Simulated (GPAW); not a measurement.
# ZrTiN2 in GPAW: the effect of target pressure

ZrTiN2:

```xyz
4
Lattice="3.1587 0.0000 0.0000 0.0000 3.1587 0.0000 0.0000 0.0000 4.4597" Properties=species:S:1:pos:R:3 pbc="T T T"
Zr    0.0000    0.0000    0.0000
Ti    1.5794    1.5794    2.2298
N     1.5794    1.5794    0.0000
N     0.0000    0.0000    2.2298
```

The cell comes from a database or a generator and needn't be the stable form of this composition.

Alike in all runs:

| Quantity | Value |
| --- | --- |
| Program | GPAW 26.7.0 |
| Task | relaxation of cell and atoms |
| Functional | PBEsol |
| Potentials or basis | PAW data sets generated in the run's folder for this functional |
| Cutoff | 800 eV |
| Basis | pw |
| k mesh | 6 × 6 × 5 |
| Occupations | fermi-dirac, width 0.05 eV |
| Spin | no spin polarisation |

Each run relaxes the cell or the atoms first.

```tsv
target pressure	target pressure	relaxed volume (Å³/atom)
0 GPa	-	10.65
2 GPa	2 GPa	10.57
5 GPa	5 GPa	10.46
10 GPa	10 GPa	10.29
20 GPa	20 GPa	9.99
30 GPa	30 GPa	?
```

What does the run with target pressure 30 GPa give?

Relaxed volume 9.73 Å³/atom.

Worked out: In Murnaghan's law V^(-B') rises as a straight line in P. The other rows fit best with B' = 4.7, V0 = 10.65 Å³/atom and B0 = 269 GPa, which gives 9.73 Å³/atom at 30 GPa, against the run's 9.73.

Caveats: the real-space grid changes only in steps as the cell moves.

Cost: 6 timed runs behind this (PBEsol cell relaxation; inputs of 4 atoms) needed 4.3 to 4.6 min of wall time each (median 4.5 min), on one thread of Arm Neoverse V1. The hosts were shared with other jobs, which can slow a run.
